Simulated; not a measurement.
AlAs:

```
As Al
1.0
     4.00239    0.00000    0.00000
    -2.00120    3.46617    0.00000
     0.00000    0.00000    6.57780
As Al
2 2
Direct
  0.66667 0.33333 0.87532
  0.33333 0.66667 0.37532
  0.66667 0.33333 0.50068
  0.33333 0.66667 0.00068
```

Measurements of this composition are mostly on another form, of space group No. 216.

Base run:

- Program: an electronic-structure code
- Functional: HSE06
- Potentials or basis: built-in PAW
- Cutoff: 420 eV (not typed: the program's choice for these potentials)
- k mesh: 6 × 6 × 4
- Occupations: fermi-dirac, width 0.05 eV
- Spin: no spin polarisation

Its results: band gap on the k mesh 2.41 eV, indirect (least direct gap 2.54 eV); pressure 0.4 GPa; largest force 0.003 eV/Å.

Problem. The run is repeated on the same cell with these changes: functional from HSE06 to PBE0. What comes out?

Solution. Band gap on the k mesh 3.07 eV, indirect (least direct gap 3.19 eV); pressure 0.3 GPa; largest force 0.004 eV/Å.

Caveats: the PAW data sets come from PBE, with cores solved anew for the run's functional, which leaves a small shift of forces and pressure; the thresholds are loose for stress.

Wall time of the runs with 4 atoms in the input: PBE0 band structure, 74 s; HSE06 band structure, 79 s. They ran on one NVIDIA H100 GPU, with 2 threads of AMD EPYC 7R13 (Zen 3). The times give a sense of scale, and aren't a controlled comparison. The hosts were shared with other jobs. The program was a development build.
